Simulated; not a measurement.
LuNiC2:

```xyz
4
Lattice="3.4477 0.0000 0.0000 0.0000 2.2284 2.9570 0.0000 -2.2284 2.9570" Properties=species:S:1:pos:R:3 pbc="T T T"
Lu    0.0000    0.0000    5.9035
Ni    1.7239    0.0000    2.3000
C     1.7239   -0.6870    4.1335
C     1.7239    0.6870    4.1335
```

The cell is a database's computed one.

```yaml
Program: an electronic-structure code
Task: single point
Functional: PBEsol
Potentials_or_basis: built-in PAW
Cutoff: "420 eV (not typed: the program's choice for these potentials)"
k_mesh: 8 × 8 × 8
Occupations: fermi-dirac, width 0.05 eV
Spin: collinear spin, ferromagnetic start
Starting_moments: "[0.0, 1.0, 0.0, 0.0] μB"
```

On this cell: pressure -2.3 GPa; largest force 0.153 eV/Å; net moment 0.00 μB per cell; band gap on the k mesh none (metal or under the smearing width).

The same run follows on a disturbed copy (atoms moved at random, drawn with an rms of 0.05 Å):

```
CELL_PARAMETERS angstrom
3.44770 0.00000 0.00000
0.00000 2.22836 2.95700
0.00000 -2.22836 2.95700
ATOMIC_POSITIONS crystal
Lu 0.99549 0.99818 0.99903
Ni 0.49866 0.37728 0.39891
C 0.50260 0.54190 0.83694
C 0.49052 0.87024 0.54322
```

What changes?

The energy (extrapolated to zero smearing) moves by +37.5 meV/atom; pressure -1.5 GPa; largest force 2.097 eV/Å; net moment 0.00 μB per cell; band gap on the k mesh none (metal or under the smearing width).

Forces on the atoms (eV/Å):
```
Lu   0.020 -0.099 -0.042
Ni  -0.061  2.095  0.049
C   -0.123 -0.369  1.188
C    0.165 -1.627 -1.196
```

Stress tensor (GPa, compression positive):
```
-2.35  0.27  0.15
 0.27 -1.77  1.71
 0.15  1.71 -0.32
```

Caveats: spin-orbit coupling is left out, which moves the levels of the heavy elements; the PAW data sets come from PBE, with cores solved anew for the run's functional, which leaves a small shift of forces and pressure; the starting moments weren't kept.

Timing: of two timed runs behind this (PBEsol single point; inputs of 4 atoms), the shorter took 29 s of wall time and the longer 69 s, on 2 threads of AMD EPYC 7R13 (Zen 3). Launch command: `dft run input.yaml --threads 2 --pin off --max-ram 5632MiB --backend cpu --events-out ev --progress --plain --runs-dir out`. The hosts were shared, and the program was a development build.
